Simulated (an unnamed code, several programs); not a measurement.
FeAsS (P2_1/c) from a database structure, relaxed with PBE in the unnamed code (plane waves, PAW): the symmetry is P2_1/c (No. 14, monoclinic); conventional cell a = 5.735 Å, b = 5.664 Å, c = 5.755 Å, β = 111.9°, 14.45 Å³ an atom. Fe is surrounded by 3 S at 2.19–2.21 Å and 3 As at 2.38–2.41 Å; As is surrounded by 3 Fe at 2.38–2.41 Å and 1 S at 2.41 Å; S is surrounded by 3 Fe at 2.19–2.21 Å and 1 As at 2.41 Å. The cell was then scaled with its shape and fractional coordinates held, which makes it stiffer than a relaxed compression. (Simulation; spin polarisation is off.)

```csv
V (Å³/atom),E (meV/atom)
13.583,26.92
14.450,0.00
14.883,5.64
15.317,21.39
```

Task: Pass a cubic E = c₀ + c₁u + c₂u² + c₃u³, with u = V − 14.558 Å³, through these points.

Result: c₀ = 0.36, c₁ = +6.674, c₂ = 30.813, c₃ = -4.0773 (meV and Å³).

Task: Where is the minimum, and what bulk modulus follows?

Result: dE/du = 0 at u = -0.106, so V₀ = 14.45 Å³. B = V₀ d²E/dV² = 14.45 × (2c₂ + 6c₃u) = 14.45 × 64.221 = 928 meV/Å³, and 1 meV/Å³ is 0.16022 GPa: 149 GPa. A third-order Birch-Murnaghan fit to all five points gives 14.45 Å³ and 147 GPa.

Task: Predict the energy and the pressure at the withheld volume, 14.016 Å³.

Result: With u = -0.542: E ≈ 6.44 meV and P = −dE/dV ≈ +4.86 GPa. The run gives 6.35 meV and, from its stress, +4.83 GPa.

Cost: 5 of the runs behind this (PBE single point; inputs of 12 atoms) took 16 to 17 s of wall time each (median 16 s), on 2 threads of Arm Neoverse V2. Launch command: `dft run input.yaml --threads 2 --pin off --max-ram 3686MiB --backend cpu --events-out ev --progress --plain --runs-dir out`. The hosts were shared, and the unnamed code was a development build.
